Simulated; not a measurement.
# Al3Pd2: a bulk modulus from differences

It was relaxed at this level from a Materials Project cell.

All numbers below come from DFT PBE, scalar-relativistic, plane waves, PAW. The final run on the 5-atom cell used 420 eV, a Γ-centred 12×12×8 mesh, 0.10 eV smearing and no spin polarisation.

```
CELL_PARAMETERS angstrom
4.24811 0.00000 0.00000
-2.12405 3.67897 0.00000
0.00000 0.00000 5.20176
ATOMIC_POSITIONS crystal
Al 0.00000 0.00000 0.00000
Al 0.33333 0.66667 0.64536
Al 0.66667 0.33333 0.35464
Pd 0.33333 0.66667 0.15756
Pd 0.66667 0.33333 0.84244
```

The cell was set to several volumes, with shape and atoms relaxed at each where symmetry leaves them free. Pressure is positive in compression, and energies count from the lowest row. No row has a gap on its mesh.

| row | V (Å³/atom) | P (GPa) | ΔE (meV/atom) |
| --- | --- | --- | --- |
| 1 | 14.308 | 21.91 | 118.4 |
| 2 | 14.796 | ? | ? |
| 3 | 15.284 | 9.12 | 26.1 |
| 4 | 15.772 | 4.17 | 6.1 |
| 5 | 16.259 | -0.02 | 0.0 |
| 6 | 16.747 | -3.54 | 5.6 |
| 7 | 17.235 | -6.52 | 21.1 |
| 8 | 17.885 | -9.75 | 54.4 |

Q: Find B = −V·ΔP/ΔV from rows 4 and 6 and from rows 1 and 3, and from the two its slope B′ and its value B0 at zero pressure.

A: Rows 4 and 6 give −(15.772 + 16.747)/2 × (-3.54 − (4.17))/(16.747 − 15.772) = 128.6 GPa at a mean pressure of 0.31 GPa. Rows 1 and 3 give −(14.308 + 15.284)/2 × (9.12 − (21.91))/(15.284 − 14.308) = 193.9 GPa at a mean pressure of 15.52 GPa. So B′ = (193.9 − 128.6)/(15.52 − (0.31)) = 4.29 and B0 = 128.6 − 4.29 × (0.31) = 127.3 GPa. A third-order Birch–Murnaghan fit to all the energies gives B0 = 127.8 GPa and B′ = 4.6.

Q: Estimate the pressure and energy of row 2.

A: From row 5, V0 = 16.259 × (1 + (-0.02)/127.3) = 16.256 Å³/atom. Murnaghan's form P = (B0/B′)·[(V0/V)^B′ − 1] gives (127.3/4.29) × [(16.256/14.796)^4.29 − 1] = 14.76 GPa; the computed pressure is 14.98 GPa, so the estimate is off by -0.22 GPa. The work of compression from row 3, with the mean of the two pressures, gives ΔE = 26.1 + (14.76 + 9.12)/2 × (15.284 − 14.796)/160.2 × 1000 = 62.5 meV/atom (1 eV/Å³ = 160.2 GPa); the computed value is 62.5 meV/atom.

All volumes keep the k mesh of the relaxed cell. A later test with randomly moved atoms came back to the same energy, though modes that don't fit the test's cell weren't probed.

Wall times with 5 atoms in the input, where recorded: PBE fixed-volume relaxation (7 runs), 49 to 70 s each; PBE cell relaxation, 72 s. They ran on one thread of Arm Neoverse V1. Launch command: `dft run input.yaml --threads 1 --pin off --max-ram 2560MiB --backend cpu --events-out ev --progress --plain --runs-dir out`. Each time covers all that its run computed. The hosts were shared, so the times are rough. The program was a development build.
